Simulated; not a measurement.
**NbP2: properties at the relaxed cell**

The task here is to estimate one member of a computed series from the others.

Computed with an electronic-structure code (DFT PBEsol, scalar-relativistic, plane waves, PAW, unless a step's input says otherwise).

1 further run of the same task is left out (set aside as unsound or not needed).

## The system as given

Symmetry: C2/m, No. 12, monoclinic system. Conventional cell: a = 8.818 Å, b = 3.240 Å, c = 7.495 Å, α = 90.00°, β = 118.94°, γ = 90.00°. Nb (site symmetry m) has 8 P at 2.56 to 2.61 Å as nearest neighbours. P (site symmetry m) is surrounded by 5 Nb at 2.58 to 2.61 Å. P (site symmetry m) has 1 P at 2.21 Å and 3 Nb at 2.56 Å as nearest neighbours.

Structure file:

```
CELL_PARAMETERS angstrom
4.40904 -1.62019 0.00910
4.40904 1.62019 0.00910
-3.63971 0.00000 6.55182
ATOMIC_POSITIONS crystal
Nb 0.84074 0.84074 0.79995
Nb 0.15926 0.15926 0.20005
P 0.59721 0.59721 0.89865
P 0.40279 0.40279 0.10135
P 0.13438 0.13438 0.52592
P 0.86562 0.86562 0.47408
```

It goes back to an entry of the Materials Project, which need not be the stable form.

It is the result of an earlier relaxation at this level (volume 15.62 Å³/atom; gap on the mesh: none (metal)).

Set-up of the first run:

The input, input.yaml:

```yaml
crystal:
  lattice:
    - [4.4090430809, -1.6201924168, 0.0091012874]
    - [4.4090430809, 1.6201924168, 0.0091012874]
    - [-3.6397125301, 0.0, 6.5518155521]
  atoms:
    - { symbol: Nb, position: [0.8407426319, 0.8407426319, 0.7999485669] }
    - { symbol: Nb, position: [0.1592573681, 0.1592573681, 0.2000514331] }
    - { symbol: P, position: [0.5972124221, 0.5972124221, 0.8986468142] }
    - { symbol: P, position: [0.4027875779, 0.4027875779, 0.1013531858] }
    - { symbol: P, position: [0.1343831098, 0.1343831098, 0.5259152985] }
    - { symbol: P, position: [0.8656168902, 0.8656168902, 0.4740847015] }
basis:
  ecutwfc: 420
kpoints:
  mp_grid: { grid: [12, 12, 6] }
  band_path:
    path:
      - [[0.0, 0.0, 0.0], [-0.29407573, 0.29407573, 0.0]]
      - [[-0.70592427, -0.29407573, 0.0], [-0.5, -0.5, 0.0], [0.0, 0.0, 0.0], [-0.5, -0.5, 0.5], [-0.73101368, -0.26898632, 0.5]]
      - [[-0.26898632, 0.26898632, 0.5], [0.0, 0.0, 0.5], [0.0, 0.0, 0.0]]
      - [[-0.5, 0.0, 0.5], [0.0, 0.0, 0.0], [-0.5, 0.0, 0.0]]
    npoints: 14
hamiltonian:
  xc: pbesol
scf:
  occupations: { method: gaussian, width: 0.1 }
  n_extra_bands: 15
output:
  forces: true
  stress: true
  eigenvalues: true
  populations: true
  dos: { projected: true, de: 0.02, nscf_kmesh: { grid: [18, 18, 9] } }
  bader: true
  write_density: true
  write_potential: true
  elf: true
  volumetric_format: npy
```

Started as:

```console
$ dft run input.yaml --threads 1 --pin off --max-ram 2560MiB --backend cpu --events-out ev --progress --plain --runs-dir out
```

Steps of the session up to this table: Bands, states and charges; Point at V/V0 = 0.97; Point at V/V0 = 1.03; The cell scaled to 0.94 of its volume; Volume × 1.06.

One table of the session follows, with a row left open; its other results are not shown here.

It belongs to the step «Equation of state». 

| volume (Å³/atom) | energy above the lowest point (meV/atom) | pressure (GPa) |
| --- | --- | --- |
| 14.682 | 32.0 | 11.52 |
| 15.150 | 7.6 | 5.32 |
| 15.619 | 0.0 | -0.01 |
| 16.087 | ? | ? |
| 16.556 | 26.1 | -8.49 |

Q: Estimate the row for volume (Å³/atom) = 16.087 from the others.

Worked estimate for «energy above the lowest point (meV/atom)». A straight line through the neighbours (15.619, 0.0) and (16.556, 26.1) gives 0.0 + (26.1 − 0.0) × (16.087 − 15.619) / (16.556 − 15.619) = 13.0; a parabola fitted to 3 rows on both sides gives 6.2.

**Answer.** energy above the lowest point (meV/atom): 6.9; pressure (GPa): -4.58. In «energy above the lowest point (meV/atom)» the line misses by +6.1 and the parabola by -0.7.

Wall times with 6 atoms in the input, where recorded: PBEsol cell relaxation, 90 s on one thread of AMD EPYC 9R45 (Zen 5); PBEsol fixed-volume relaxation (3 runs), 3.1 to 3.4 min each on one thread of Intel Xeon Platinum 8375C (Ice Lake); PBEsol single point, 3.6 min on one thread of Intel Xeon Platinum 8375C (Ice Lake). Each time covers all that its run computed. The hosts were shared with other jobs. The program was a development build.
